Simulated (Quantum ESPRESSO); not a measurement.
## NbRh under changes of volume

One of the cells (15.249 Å³/atom); the others are scaled copies at fixed shape and fractional positions:

```
Rh Nb
1.0
     4.51000    0.00000    0.00000
     0.00000    2.81300    0.00000
     0.00000    0.00000    4.80800
Rh Nb
2 2
Direct
  0.75000 0.50000 0.32800
  0.25000 0.50000 0.67200
  0.75000 0.00000 0.81800
  0.25000 0.00000 0.18200
```

* Program: Quantum ESPRESSO 7.5
* Functional: PBEsol
* Potentials or basis: GBRV 1.5 PBEsol
* Cutoff: 612 eV
* Density cutoff: 4898 eV
* k mesh: 6 × 9 × 6
* Occupations: fermi-dirac, width 0.05 eV
* Spin: no spin polarisation

```tsv
volume (Å³/atom)	energy over the lowest point (meV/atom)	pressure (GPa)
14.334	56.83	19.1
14.639	26.46	12.6
14.944	7.93	6.7
15.249	0.00	1.4
15.554	1.60	-3.3
15.859	?	?
16.164	29.59	-11.4
```

**Question.** What does the run at 15.859 Å³/atom give?

**Answer.** Energy over the lowest point 11.76 meV/atom; pressure -7.6 GPa.

Worked out: A Birch-Murnaghan fit of order 3 (a polynomial in V^(-2/3)) to the other rows has its minimum at 15.35 Å³/atom with B0 = V·E''(V) = 243 GPa and B' = 4.4 at fixed shape and positions, which overstates the stiffness. It gives 11.75 meV/atom at 15.859 Å³/atom, against the run's 11.76, and -dE/dV = -7.4 GPa, against -7.6.

Energies are extrapolated to zero smearing.

Time and hardware: 7 timed runs behind this (PBEsol single point; inputs of 4 atoms) needed 47 to 53 s of wall time each (median 48 s), on 2 MPI ranks of Intel Xeon Platinum 8488C (Sapphire Rapids). Launch command: `OMP_NUM_THREADS=1 mpirun -n 2 pw.x -nk 2 -in pw.in > pw.out`. The hosts were shared with other jobs, which can slow a run.
